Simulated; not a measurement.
## GaAs: the effect of target pressure

The system is GaAs.

```xyz
2
Lattice="0.0000 2.8268 2.8268 2.8268 0.0000 2.8268 2.8268 2.8268 0.0000" Properties=species:S:1:pos:R:3 pbc="T T T"
As    4.2403    4.2403    4.2403
Ga    0.0000    0.0000    0.0000
```

Alike in all runs:

| Property | Result |
| --- | --- |
| Program | unnamed code |
| Task | relaxation of cell and atoms |
| Functional | PBEsol |
| Potentials or basis | all-electron LAPW, scalar-relativistic |
| Basis error allowed | 0.001 eV/atom |
| k mesh | 8 × 8 × 8 |
| Occupations | fermi-dirac, width 0.05 eV |
| Spin | no spin polarisation |

Each run relaxes the cell or the atoms first.

```csv
target pressure,relaxed volume (Å³/atom),gap on the mesh (eV)
0 GPa,?,?
5 GPa,21.28,0.90
10 GPa,20.26,1.13
20 GPa,18.78,0.95
30 GPa,17.70,0.79
```

Problem. What does the run with target pressure 0 GPa give?

Solution. Relaxed volume 22.64 Å³/atom; gap on the mesh 0.43 eV.

Worked out: In Murnaghan's law V^(-B') rises as a straight line in P. The other rows fit best with B' = 3.9, V0 = 22.61 Å³/atom and B0 = 73 GPa, which gives 22.61 Å³/atom at 0 GPa, against the run's 22.64. The gap on the mesh follows no smooth curve through the other rows.

Caveats: the volume moved by over 15 % (some runs).

A k mesh can miss the band edges.

Cost: 5 timed runs behind this (PBEsol cell relaxation; inputs of 2 atoms) took 90 s to 2.4 min of wall time each (median 1.8 min), on one thread of AMD EPYC 7571. Launch command: `dft run input.yaml --threads 1 --pin off --max-ram 3072MiB --backend cpu --events-out ev --progress --plain --runs-dir out`. The hosts were shared, and the program was a development build.
